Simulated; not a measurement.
# Two self-consistent states of YbBi2BrO4, part 2 of 2

Aim: solve YbBi2BrO4 (a database entry, slightly rescaled) from each of its saved states, at one geometry and mesh, and see which is lowest and how they differ.

DFT, r2SCAN, plane waves, PAW. The steps go on from the part before.

## 4. State B: the run

input.yaml

```yaml
crystal:
  lattice:
    - [3.88576522, 0.0, 0.0]
    - [0.0, 3.88576522, 0.0]
    - [0.0, 0.0, 9.21744823]
  atoms:
    - { symbol: Br, position: [0.0, 0.0, 0.5] }
    - { symbol: Bi, position: [0.5, 0.5, 0.7293] }
    - { symbol: Bi, position: [0.5, 0.5, 0.2707] }
    - { symbol: O, position: [0.5, 0.0, 0.851] }
    - { symbol: O, position: [0.0, 0.5, 0.851] }
    - { symbol: O, position: [0.5, 0.0, 0.149] }
    - { symbol: O, position: [0.0, 0.5, 0.149] }
    - { symbol: Yb, position: [0.0, 0.0, 0.0] }
kpoints:
  mp_grid: { grid: [6, 6, 3], shift: [0, 0, 0] }
  band_path:
    path:
      - [0.0, 0.0, 0.0]
      - [0.0, 0.5, 0.0]
      - [0.5, 0.5, 0.0]
      - [0.0, 0.0, 0.0]
      - [0.0, 0.0, 0.5]
      - [0.0, 0.5, 0.5]
      - [0.5, 0.5, 0.5]
      - [0.0, 0.0, 0.5]
      - [0.0, 0.5, 0.0]
      - [0.0, 0.5, 0.5]
      - [0.5, 0.5, 0.0]
    npoints: 7
magnetization:
  spin_polarized: true
scf:
  occupations: { method: fermi_dirac }
  lower_state_search: "off"
  max_iter: 200
hamiltonian:
  pseudopotentials: { kind: paw }
  xc: r2scan
basis:
  ecutwfc: 500
  fft_grid_basis: typed
output:
  forces: true
  stress: true
  eigenvalues: true
  bader: true
  populations: true
  elf: true
  write_potential: true
  volumetric_format: npy
  dos:
    e_range: [-12, 8]
    de: 0.05
    projected: { site_lists: { Bi: [Bi], Br: [Br], O: [O], Yb: [Yb] } }
  write_density: true
checkpoint:
  read: saved_state
```

On the command line:

```
$ dft run input.yaml --threads 1 --pin off --max-ram 2560MiB --backend cpu --events-out ev --progress --plain --runs-dir out
```

What it wrote:

```text
Warning: RAYON_NUM_THREADS=1 ignored (pool sized by the plan → 1); use --threads N
Yb: projections on atomic orbitals take those of the free atom [Kr 4d10] 4f14 5s2 5p6 5d0 6s2, of charge +0.00 (hamiltonian.pseudopotentials.projection_atoms); the dataset's partial waves leave at most 1.5e-4 of an orbital's norm unspanned inside its sphere
Engine: dft, x86_64-unknown-linux-gnu
Pseudopotentials: kind: paw
Pseudopotential: Br, paw, valence charge 7, recommended cutoff 500 eV (meta_gga), Br.paw
Pseudopotential: Bi, paw, valence charge 15, recommended cutoff 500 eV (meta_gga), Bi.paw
Pseudopotential: O, paw, valence charge 6, recommended cutoff 500 eV (meta_gga), O.paw
Pseudopotential: Yb, paw, valence charge 24, recommended cutoff 500 eV (meta_gga), Yb.paw
Functional definition: r2SCAN
  parameter k0 = 0.174
  parameter k1 = 0.065
  parameter a1 = 4.9479
  exchange = r2scan_x(k0 = k0, k1 = k1, a1 = a1)
  correlation = r2scan_c
Crystal: 8 atoms, lattice volume = 139.176 Å³
Basis set: ecut = 500 eV, 3505 PW (Γ), exchange–correlation on 120×120×288 points (64 copies of the dense FFT grid, shifted against one another)
Bands: 51, of which v1, the nominal top of the filled ones, is band 43 counted from 1 (42 counted from 0)
Symmetry: 16 space group operations
Space group: P4/mmm (ITA 123), of the structure as read, at distance tolerance 5.2e-5 Å
k-points: 20 of 108
Non-local potential: Br, projectors of the file, l = 0: 2, l = 1: 2, l = 2: 2
Non-local potential: Bi, projectors of the file, l = 0: 2, l = 1: 2, l = 2: 2, l = 3: 2
Non-local potential: O, projectors of the file, l = 0: 2, l = 1: 2, l = 2: 1
Non-local potential: Yb, projectors of the file, l = 0: 3, l = 1: 2, l = 2: 2, l = 3: 3
PAW form: soft (Blöchl's): semilocal exchange-correlation on the pseudo side does not see the compensation charge
PAW frozen core: Br, regenerated for the run's functional (the file was generated under x = pbe(κ = 0.804, μ = 0.2195149727645171), c = pbe(β = 0.06672455060314922))
PAW frozen core: Bi, regenerated for the run's functional (the file was generated under x = pbe(κ = 0.804, μ = 0.2195149727645171), c = pbe(β = 0.06672455060314922))
PAW frozen core: O, regenerated for the run's functional (the file was generated under x = pbe(κ = 0.804, μ = 0.2195149727645171), c = pbe(β = 0.06672455060314922))
PAW frozen core: Yb, regenerated for the run's functional (the file was generated under x = pbe(κ = 0.804, μ = 0.2195149727645171), c = pbe(β = 0.06672455060314922))
PAW one-centre angular grid: Br, 302 points (default); XC on 160 Gauss nodes
PAW one-centre angular grid: Bi, 590 points (default); XC on 160 Gauss nodes
PAW one-centre angular grid: O, 302 points (default); XC on 160 Gauss nodes
PAW one-centre angular grid: Yb, 2702 points (default); XC on 160 Gauss nodes
Initial density: read from a saved state, or passed on in memory by an earlier SCF of this step, an earlier step, the calling program or the single point that the run made first
Initial wavefunctions: pseudopotential atomic-orbital guess
Functional: x = r2scan, c = r2scan; τ floored in thin density (d = 2e-4 eV/Å³)
iter 1 solved again at ethr=3.57e-6 eV; its pass at ethr=3.10e-3 eV (dr2=3.04e-3 eV) is discarded
SCF iter   1: F=-43700.992079 eV  HF=-43700.824139 eV  |F-HF|=1.68e-1  |Δ(HF+E_count)|=         —  Δρ=3.71e-3 (↑2.45e-3 ↓3.71e-3)  dr2=3.04e-3  dr2_τ=1.28e-2  dr2_m=2.98e-3  M=0.998 μB ∫|m|=1.045 μB  β_m=0.30  ethr=3.57e-6  ⟨swp⟩=3.2  Hψ=13724  notcnv=0
preconditioner: auto → Resta (q_TF=auto, 2.513 Å⁻¹)  ε∞=4.1  [insulator: Δε(μ)=0.754 eV  Ē_g=16.179 eV  σ=0.100 eV  W_gap=0.95  n_scr=38 (ndim 8)  ℏωp=28.7 eV  f_vac=0.021  D(μ)=0.16/eV (n_scr^D=0)  ε∞_Penn≈4.1]
spin=Collinear: Resta preconditioning applied to the charge; magnetization (m = ρ↑ − ρ↓) channel mixes plain (no charge-response kernel on spin).
SCF iter   2: F=-43701.001540 eV  HF=-43700.975169 eV  |F-HF|=2.64e-2  |Δ(HF+E_count)|=   1.51e-1  Δρ=2.67e-3 (↑1.76e-3 ↓2.67e-3)  dr2=1.65e-3  dr2_τ=1.34e-3  dr2_m=1.51e-3  M=0.998 μB ∫|m|=1.044 μB  β_m=0.65  ethr=3.57e-6  ⟨swp⟩=2.1  Hψ=4245  notcnv=0
SCF iter   3: F=-43701.002941 eV  HF=-43701.002491 eV  |F-HF|=4.50e-4  |Δ(HF+E_count)|=   2.73e-2  Δρ=2.39e-4 (↑2.26e-4 ↓2.39e-4)  dr2=2.81e-4  dr2_τ=2.12e-5  dr2_m=4.46e-6  M=0.998 μB ∫|m|=1.041 μB  β_m=0.58  ethr=1.94e-6  ⟨swp⟩=2.0  Hψ=4226  notcnv=0
SCF iter   4: F=-43701.003131 eV  HF=-43701.003056 eV  |F-HF|=7.50e-5  |Δ(HF+E_count)|=   5.66e-4  Δρ=1.42e-4 (↑8.12e-5 ↓1.42e-4)  dr2=4.11e-5  dr2_τ=3.17e-6  dr2_m=6.14e-6  M=0.998 μB ∫|m|=1.041 μB  β_m=0.55  ethr=3.31e-7  ⟨swp⟩=2.0  Hψ=3410  notcnv=0
SCF iter   5: F=-43701.003149 eV  HF=-43701.003131 eV  |F-HF|=1.77e-5  |Δ(HF+E_count)|=   7.47e-5  Δρ=6.79e-5 (↑6.79e-5 ↓6.54e-5)  dr2=1.59e-5  dr2_τ=9.27e-7  dr2_m=4.21e-7  M=0.998 μB ∫|m|=1.042 μB  β_m=0.49  ethr=4.83e-8  ⟨swp⟩=2.0  Hψ=3720  notcnv=0
SCF iter   6: F=-43701.003162 eV  HF=-43701.003156 eV  |F-HF|=6.30e-6  |Δ(HF+E_count)|=   2.48e-5  Δρ=5.93e-5 (↑3.70e-5 ↓5.93e-5)  dr2=7.19e-6  dr2_τ=2.52e-7  dr2_m=1.10e-6  M=0.998 μB ∫|m|=1.042 μB  β_m=0.52  ethr=1.88e-8  ⟨swp⟩=2.0  Hψ=3757  notcnv=0
SCF iter   7: F=-43701.003168 eV  HF=-43701.003167 eV  |F-HF|=4.42e-7  |Δ(HF+E_count)|=   1.12e-5  Δρ=1.23e-5 (↑9.87e-6 ↓1.23e-5)  dr2=2.76e-7  dr2_τ=1.07e-8  dr2_m=4.91e-8  M=0.998 μB ∫|m|=1.042 μB  β_m=0.71  ethr=8.46e-9  ⟨swp⟩=2.0  Hψ=3700  notcnv=0
SCF iter   8: F=-43701.003168 eV  HF=-43701.003168 eV  |F-HF|=1.30e-8  |Δ(HF+E_count)|=   5.37e-7  Δρ=2.54e-6 (↑2.36e-6 ↓2.54e-6)  dr2=2.44e-8  dr2_τ=4.56e-10  dr2_m=9.92e-10  M=0.998 μB ∫|m|=1.042 μB  ethr=1.18e-10  ⟨swp⟩=12.1  Hψ=17734  notcnv=0
SCF 1 converged in 8 iterations: F = -43701.003168 eV  dr2 = 2.44e-8
NSCF: frozen V_eff on 71 k-points
SCF converged after 8 iterations
Magnetization: 0.9978 μB (42.9989 up, 42.0011 down)
Absolute magnetization: 1.0433 μB (∫|ρ↑−ρ↓|, with the PAW one-centre terms)
Spin contamination: 0.0016 ħ² per cell (⟨S²⟩ above its minimum at these occupations)
Per-site moments (μB) at R_I (Å): [(0.0026158066336480893, 1.4299373790185832), (-0.00010083276000132565, 0.9254303115293446), (-0.00010083276000138542, 0.9254303115293446), (0.02547723111544935, 0.9254303115293446), (0.02547723111544967, 0.9254303115293446), (0.025477231115449344, 0.9254303115293446), (0.025477231115449653, 0.9254303115293446), (0.8991651714702499, 0.9814570300851455)]
Free energy (F): -43701.003168 eV
Harris-Foulkes:  -43701.003168 eV  (|F-HF|=1.30e-8)
Internal energy: -43700.993401 eV  (E = F + TS)
E sigma→0 (E₀):  -43700.998285 eV
Entropy (-TS):   -0.009766 eV (-1.221 meV/atom)
Fermi energy:    9.429048 eV
--- Per-component energies (eV) ---
  E_band       = -235.808175
  E_kinetic    = 1808.635215
  E_local      = -13761.961901  (includes V_loc(G=0)·N_el)
  E_nonlocal   = 1890.401413
  E_hartree    = 5719.800147
  E_xc         = -996.998638
  E_vxc        = -1092.229738  (∫ρ·V_xc dr)
  E_paw        = -31625.475587  (= ΣΔE_a)
  E_vpaw       = -588.747201  (= ΣTr[D̂ρ^β])
  E_aug_tail   = 0.003550  (compensation charges beyond the density's cutoff)
  E_vtau       = 68.481615  (kinetic-family band-sum trace: ∫τ·v_τ [+ j·A + Jᵃ·Aᵃ] dr)
  E_ewald      = -6737.711944
  E_core_change = 2.314343  (= ΣΔE_core)
  E_smearing   = -0.009766  (= −TS)
  E_closure    = 0.000000  (closes the sum)
  Σ components = -43701.003168   (vs F -43701.003168, Δ=0.00e0)
--- Forces (eV/Å), atoms counted from 1 ---
  atom   1  Br    -0.00000000     0.00000000     0.00000000
  atom   2  Bi     0.00000000     0.00000000     0.50447638
  atom   3  Bi    -0.00000000     0.00000000    -0.50447638
  atom   4  O     -0.00000000     0.00000000     0.03586464
  atom   5  O     -0.00000000     0.00000000     0.03586464
  atom   6  O      0.00000000     0.00000000    -0.03586464
  atom   7  O      0.00000000     0.00000000    -0.03586464
  atom   8  Yb     0.00000000     0.00000000    -0.00000000
  max |Σ_I F_I| component: 9.27e-30 eV/Å
--- Stress (GPa, compression-positive) ---
       -2.938437       0.000000       0.000000
        0.000000      -2.938437       0.000000
        0.000000       0.000000      -2.527385
  P = ⅓ Tr σ = -2.8014 GPa (-28.014 kbar)
--- Band table (eV; the first three rows and the last of 40) ---
  k-point 0 ↑: bands = ["-43.9932", "-15.3574", "-15.1468", "-15.1468", "-13.9299", "-13.9249", "-13.7323", "-13.7211", "-13.7147", "-13.7147", "-13.7145", "-13.7145", "-13.6459", "-13.6457", "-10.1747", "-9.5191", "-8.0745", "-7.7656", "-5.4483", "0.4256", "0.4689", "4.6061", "4.6061", "4.8024", "4.8024", "6.0389", "6.2135", "6.3290", "7.0692", "7.1750", "7.1750", "7.3907", "7.4031", "7.4399", "7.4399", "7.6233", "7.6233", "7.7320", "7.7320", "8.1679", "8.3385", "8.3385", "8.7385", "10.8059", "13.1500", "14.8145", "14.8145", "15.1377", "15.6279", "15.6279", "16.2023"]
  k-point 1 ↑: bands = ["-43.9932", "-15.3574", "-15.1468", "-15.1468", "-13.9297", "-13.9251", "-13.7307", "-13.7228", "-13.7165", "-13.7165", "-13.7126", "-13.7126", "-13.6459", "-13.6457", "-10.1698", "-9.5260", "-8.0745", "-7.7657", "-5.4413", "0.1773", "0.7274", "4.5773", "4.5773", "4.8372", "4.8372", "6.0388", "6.2150", "6.2481", "7.1751", "7.1751", "7.2235", "7.3719", "7.4031", "7.4489", "7.4489", "7.5613", "7.5613", "7.7765", "7.7765", "8.1641", "8.3387", "8.3387", "8.5632", "11.1396", "12.7152", "14.8416", "14.8416", "15.3394", "15.6023", "15.6023", "16.2023"]
  k-point 2 ↑: bands = ["-43.9924", "-15.3352", "-15.2243", "-15.1441", "-13.9068", "-13.9061", "-13.7520", "-13.7378", "-13.7147", "-13.7138", "-13.7138", "-13.7054", "-13.6497", "-13.6496", "-9.9688", "-9.4294", "-8.1292", "-7.8872", "-5.3777", "0.2256", "0.3691", "4.5866", "4.6443", "4.7673", "4.9080", "6.0527", "6.1842", "6.2921", "6.9850", "7.0222", "7.1355", "7.2410", "7.2832", "7.4291", "7.4393", "7.5237", "7.5300", "7.7811", "7.7853", "8.0346", "8.1825", "8.1988", "8.7865", "11.7935", "13.1344", "14.3198", "15.0084", "15.1310", "15.3138", "15.4573", "16.3758"]
  k-point 19 ↓: bands = ["-43.5055", "-15.1483", "-15.1483", "-14.8559", "-13.8446", "-13.8446", "-13.7989", "-13.7989", "-13.6864", "-13.6808", "-13.6776", "-13.6753", "-13.6545", "-13.6544", "-8.5736", "-8.5736", "-8.3561", "-8.3561", "-4.9582", "-1.4823", "-1.3715", "4.7642", "5.3005", "5.3005", "5.7922", "5.7922", "5.7964", "5.9139", "6.3350", "7.0473", "7.0473", "7.2439", "7.6223", "7.6223", "7.6731", "8.1027", "8.1311", "8.2441", "8.2605", "8.5371", "8.5371", "8.5399", "10.2128", "12.9021", "12.9021", "14.0130", "14.5430", "14.5430", "15.0839", "16.2676", "16.7688"]
--- Löwdin populations: 8 sites ---
  site symbol       q [e]    m [muB]
     0     Br      7.4543     0.0028
     1     Bi     13.5500    -0.0022
     2     Bi     13.5500    -0.0022
     3      O      6.7584     0.0355
     4      O      6.7584     0.0355
     5      O      6.7584     0.0355
     6      O      6.7584     0.0355
     7     Yb     23.0795     0.8501
  spilling = 0.003913 (of n_electrons = 85.000000)
--- Bader charges: 8 sites ---
  site symbol  charge [e]  shift [e]    m [muB]
     0     Br     -0.7212     0.0000     0.0025
     1     Bi      1.8537     0.0004    -0.0010
     2     Bi      1.8537     0.0004    -0.0010
     3      O     -1.2970     0.0002     0.0257
     4      O     -1.2970     0.0002     0.0257
     5      O     -1.2970     0.0002     0.0257
     6      O     -1.2970     0.0002     0.0257
     7     Yb      2.2019     0.0001     0.8945
  estimated error of the sums over rays = 2.7e-4 e
```

Wall time 78 s (1 thread of Intel Xeon 6975P-C (Granite Rapids), shared host); peak memory 1.1 GiB.

## 5. State B: levels and charges

Counts of states in windows (eV from the Fermi level; tetrahedra), total and projected:

```
from    to  total    up  down  Bi p  Br p   O p  Yb f
-9.0  -8.0   0.14  0.07  0.08  0.01  0.00  0.02  0.00
-8.0  -7.0   0.00  0.00  0.00  0.00  0.00  0.00  0.00
-7.0  -6.0   0.00  0.00  0.00  0.00  0.00  0.00  0.00
-6.0  -5.0   0.88  0.47  0.40  0.23  0.08  0.47  0.00
-5.0  -4.0   6.14  3.14  3.00  1.24  0.46  3.81  0.13
-4.0  -3.0   6.08  3.45  2.63  0.54  0.56  3.53  0.93
-3.0  -2.0  10.47  6.22  4.26  0.41  2.29  4.62  2.58
-2.0  -1.0  15.20  7.74  7.42  0.28  1.86  5.42  7.06
-1.0   0.0   4.26  0.97  3.29  0.11  0.23  1.32  2.39
 0.0   1.0   1.00  0.00  1.00  0.01  0.00  0.12  0.86
 1.0   2.0   0.02  0.01  0.01  0.01  0.00  0.00  0.00
 2.0   3.0   0.30  0.15  0.15  0.20  0.01  0.02  0.00
 3.0   4.0   2.44  1.23  1.21  1.58  0.06  0.28  0.00
```

On the mesh the valence top lies at -0.37 eV and the conduction bottom at 0.38 eV on this scale.

By element, from the tables in the log (a charge is positive for electrons lost): Löwdin charges also hold the electrons that the projection spills.

```
element  atoms  Bader charge (e)  Bader volume (Å³)  Löwdin charge (e)  Bader moment, size (μB)
     Br      1             -0.72               32.5              -0.45                     0.00
     Bi      2             +1.85               20.2              +1.45                     0.00
      O      4             -1.30               13.5              -0.76                     0.03
     Yb      1             +2.20               12.3              +0.92                     0.89
```

Löwdin charges rest on a small set of atomic orbitals that misses 0.4 % of the electrons, so they need not add up to the cell's charge and can differ from Bader's even in sign.

The main site moments: Yb8 up.

## 6. The states side by side

The summary covers parts 1 to 2.

```
state  free energy (meV/atom)  largest site moment (μB)  size of the net moment (μB/cell)  gap (eV)  pressure (GPa)  largest force (eV/Å)  SCF cycles
    A                    59.8                         –                                 –     metal            -2.3                  0.54           9
    B                     0.0                      0.90                              1.00      0.74            -2.8                  0.50           8
```

State B lies lowest, 59.8 meV per atom under state A. They differ in kind: A is a metal, B is gapped. At the same volume their pressures differ by 0.6 GPa. Not all runs allow spin: where it is off, the gap in energy is mostly the cost of forbidding moments, not two ends of one search.

Limits of this run: an odd count of electrons without spin polarisation forces a partly filled band.
